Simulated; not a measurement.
**Bi on an Al site in AlN**

Level of theory: PBEsol, no spin polarisation, scalar-relativistic; plane waves to 420 eV (PAW set soft_2), k-mesh 2×2×2 shifted by half a step.

The relaxed host crystal (Kohn–Sham gap 4.09 eV):

```
Al N
1.0
     3.11378    0.00000    0.00000
    -1.55689    2.69661    0.00000
     0.00000    0.00000    4.98365
Al N
2 2
Direct
  0.66667 0.33333 0.49902
  0.33333 0.66667 0.99902
  0.66667 0.33333 0.88098
  0.33333 0.66667 0.38098
```

Supercell of 36 atoms, rows of the matrix [[-2,-1,-1],[1,2,-1],[1,-1,-1]] times the cell vectors; Bi on an Al site at (0.667, 0.333, 0.499) in fractions of the cell above. Atoms are relaxed at the host's cell.

Distances from the Bi atom (Å), by shell of the perfect crystal:

| shell | perfect crystal | relaxed, charge 0 |
| --- | --- | --- |
| 4 N | 1.89 | 2.26 (2.21 to 2.43) |
| 6 Al | 3.07 | 3.19 (3.11 to 3.27) |
| 1 N | 3.08 | 3.24 |
| 6 Al | 3.11 | 3.14 |

| charge | gap of the cell on the mesh (eV) | carriers |
| --- | --- | --- |
| 0 | 2.56 | none in the bands |

On this mesh the host's own supercell has a gap of 5.15 eV.

Formation energy of the neutral defect: 7.06 eV, taking atoms from and to the elements' standard states (no corrections for gases), so it belongs to those chemical potentials alone.

Caveats: semilocal functionals make gaps too small, which shifts levels too; small supercell, so energies and levels can be off by tenths of an eV; the atoms kept the symmetry of the start, so a distorted state could lie lower.

Run times: 4 of the runs behind this (inputs of 4 to 36 atoms) needed 1.1 to 23 s of wall time each, on 8 threads of Arm Neoverse V1. Of these: PBEsol single point (36 atoms), 2.4 s; PBEsol cell relaxation (4 atoms), 3 s; PBEsol relaxation (36 atoms), 23 s. Each time covers all that its run computed. The machines were shared, so the times are rough. The program was a development build.
